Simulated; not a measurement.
Write the native input for the program that does the following.

```yaml
Task: projected density of states
Functional: PBEsol
Potentials_or_basis: built-in PAW
Cutoff: "420 eV (not typed: the program's choice for these potentials)"
k_mesh: 10 × 10 × 8
Occupations: fermi-dirac, width 0.05 eV
Spin: no spin polarisation
Hubbard_terms: Ti d U = 4 eV
Hubbard_projectors: ortho-atomic (the default)
Double_counting: fll (the default)
```

Crystal: TiO.

```
Ti O
1.0
     3.03100    0.00000    0.00000
    -1.51550    2.62492    0.00000
     0.00000    0.00000    3.23770
Ti O
1 1
Direct
  0.66667 0.33333 0.00000
  0.00000 0.00000 0.50000
```

One way to write it, as run:

input.yaml

```yaml
crystal:
  lattice:
    - [3.031, 0.0, 0.0]
    - [-1.5155, 2.6249229989, 0.0]
    - [0.0, 0.0, 3.2377]
  atoms:
    - { symbol: Ti, position: [0.6666666667, 0.3333333333, 0.0] }
    - { symbol: O, position: [0.0, 0.0, 0.5] }
hamiltonian:
  xc: pbesol
  pseudopotentials: { kind: paw }
  hubbard: { sites: [{ species: Ti, l: d, u_eff: 4.0 }] }
kpoints:
  mp_grid: { grid: [10, 10, 8] }
scf:
  occupations: { method: fermi_dirac, width: 0.05 }
  n_extra_bands: 6
output:
  forces: true
  stress: true
  eigenvalues: true
  dos: { projected: true, de: 0.05, nscf_kmesh: { grid: [15, 15, 12] } }
```

Potentials or basis: built-in PAW.

The run is started by

```sh
$ dft run input.yaml --threads 2 --pin off --max-ram 5632MiB --backend cpu --events-out ev --progress --plain --runs-dir out
```

Results of the run:

```
Pressure               : -36.3 GPa
Band gap on the k mesh : 0.25 eV, indirect (least direct gap 0.29 eV)
```

Caveat: the pressure on the cell as given is tens of GPa; the pressure holds a Pulay correction of +0.5 GPa for the finite cutoff; the PAW data sets come from PBE, with cores solved anew for the run's functional, which leaves a small shift of forces and pressure.

It took 3.7 s on 2 threads of AMD EPYC 7R43 64-Core Processor (Zen 3) (shared host), peak memory 0.37 GiB.
